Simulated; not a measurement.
# Two inputs for BaSr₂P₂O₈

Cell: a Materials Project structure (computed, not necessarily an observed phase), atoms as given.

Space group R-3m:H (No. 166); a = 5.5352, c = 20.4239 Å, γ = 120.00°.

```
site  Wyckoff  site symmetry       x       y       z
  Ba       3a            -3m  0.0000  0.0000  0.0000
  Sr       6c             3m  0.0000  0.0000  0.7907
   P       6c             3m  0.0000  0.0000  0.5900
  O6       6c             3m  0.0000  0.0000  0.6661
  O8      18h             .m  0.1533  0.8467  0.5639
```

One atom of each set is listed; the run and its k-mesh use a cell of 13 atoms with edges of 7.52, 7.52, 7.52 Å.

Reference run. All values are calculated (DFT, PBE, plane waves and PAW, scalar-relativistic, 420 eV cutoff, Γ-centred 5×5×5 k-points, Fermi–Dirac smearing 0.02 eV), not measured.

Problem. The input is changed as follows: `hamiltonian.hubbard`: not typed → {sites: [{species: P, l: p, u_eff: 40.0}]}; `scf.max_iter`: not typed → 60. What happens to V_zz (10²¹ V/m²) and η?

Solution. 

```csv
site,V_zz reference,η reference,V_zz changed,η changed
Ba,-16.82,0.00,-23.3,0.00
Sr,-1.49,0.00,-2.26,0.00
P,-0.70,0.00,-0.78,0.00
O6,8.79,0.00,9.82,0.00
O8,8.23,0.45,8.90,0.39
```

The largest change of V_zz is on Ba, from -16.82 to -23.3. In per cent, |V_zz| changes by +38 on Ba, +51 on Sr, +12 on P, +8 to +12 on O (all sites that start above 0.5). At these positions the changed run has forces up to 1.5 eV/Å, so its atoms aren't at their own equilibrium. Its pressure is 6 GPa, against 0 GPa in the reference run. SCF iterations: 7 and 10. The changed input holds an enormous U, so its numbers aren't properties of the crystal.

On the reference run: Without spin–orbit coupling (the program notes it for Ba and Sr) the gradients can shift by some per cent, and by up to a factor of two, as the program warns.

Timing: of two timed runs behind this (inputs of 13 atoms), the shorter took 28 s of wall time and the longer 45 s, on one thread of Intel Xeon Platinum 8375C (Ice Lake). Launch command: `dft run input.yaml --threads 1 --pin off --max-ram 2560MiB --backend cpu --events-out ev --progress --plain --runs-dir out`. The hosts were shared with other jobs. The program was a development build.
